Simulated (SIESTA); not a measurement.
The system is PtS2.

```xyz
3
Lattice="3.5432 0.0000 0.0000 -1.7716 3.0685 0.0000 0.0000 0.0000 5.0388" Properties=species:S:1:pos:R:3 pbc="T T T"
Pt    0.0000    0.0000    0.0000
S     1.7716    1.0228    3.8950
S     0.0000    2.0457    1.1438
```

Program: SIESTA 5.4.2. Alike in all runs: task single point; level PBE; no spin polarisation; cell as given; k mesh 9 × 9 × 5; smearing fermi-dirac 0.05 eV; grid cutoff 800 Ry; energy shift 0.003 Ry.

**Question.** Order these runs on this cell by their pressure, lowest first.
A. potentials or basis PseudoDojo 0.4 standard (PBE files), SZP (energy shift 0.003 Ry)
B. potentials or basis PseudoDojo 0.4 standard (PBE files), TZP (energy shift 0.003 Ry; two zetas on semicore shells)
C. potentials or basis PseudoDojo 0.4 standard (PBE files), DZDP (energy shift 0.003 Ry; two zetas on semicore shells)
D. potentials or basis PseudoDojo 0.4 standard (PBE files), SZ (energy shift 0.003 Ry)
E. potentials or basis PseudoDojo 0.4 standard (PBE files), DZ (energy shift 0.003 Ry; two zetas on semicore shells)

**Answer.** B (13.4 GPa), C (15.2 GPa), A (17.0 GPa), E (22.7 GPa), D (33.0 GPa).

Caveats: short orbitals over semicore shells can move pressures by several GPa; the basis of atomic orbitals isn't converged, which shifts pressures, moduli and gaps; the basis has no polarisation orbitals (some runs); the pressure on the cell as given is tens of GPa (some runs).

Timing: 5 timed runs behind this (PBE single point; inputs of 3 atoms) took 24 to 77 s of wall time each (median 39 s), on one thread of AMD EPYC 7R43 (Zen 3). Launch command of the longest: `siesta PtS2.fdf > PtS2.out 2>&1`. The hosts were shared, so the times are rough.
